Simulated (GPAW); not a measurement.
Runs of GPAW 26.7.0 on AlP. The structure is cubic, space group F-43m (No. 216). Conventional cell: a = 5.414 Å, b = 5.414 Å, c = 5.414 Å, α = 90.00°, β = 90.00°, γ = 90.00°. P (site symmetry -43m) has 4 Al at 2.34 Å as nearest neighbours. Al (site symmetry -43m) has 4 P at 2.34 Å as nearest neighbours. 

```tsv
task	cell	smearing	response ecut	maxiter	response k mesh	response bands	kernels	gap on the mesh (eV)
dielectric tensor	F-43m, 19.84 Å³/atom	fermi-dirac 0.001 eV	80 eV	150	21 × 21 × 21	24	["RPA"]	(a)
dielectric tensor	F-43m, 19.03 Å³/atom	fermi-dirac 0.001 eV	80 eV	150	21 × 21 × 21	24	["RPA"]	1.58
single point	F-43m, 20.25 Å³/atom	fermi-dirac 0.05 eV	-	120	-	-	-	1.70
dielectric tensor	F-43m, 19.44 Å³/atom	fermi-dirac 0.001 eV	80 eV	150	21 × 21 × 21	24	["RPA"]	1.62
dielectric tensor	F-43m, 20.25 Å³/atom	fermi-dirac 0.001 eV	80 eV	150	21 × 21 × 21	24	["RPA"]	1.70
```

Alike in all rows: level PBE; potentials or basis GPAW PAW data sets (gpaw-data 1.2.1), pw; no spin polarisation; k mesh 7 × 7 × 7; cutoff (eV) 450.

**Question.** Estimate the missing entries.

**Answer.** (a) 1.66.

Caveats: an odd mesh through Γ misses points on the zone boundary, where band edges often lie; the long-wavelength limit can be off by a per cent or two (some runs); the cutoff is short for stress and forces, so pressures can be off by a GPa or more (some runs).

Run times: 5 timed runs behind this (inputs of 2 atoms) took 12 s to 1.8 min of wall time each (median 1.8 min), on one thread of Arm Neoverse V1 or Intel Xeon at 2.5 GHz (Skylake/Cascade Lake). For example: PBE single point, 12 s. The hosts were shared, so the times are rough.
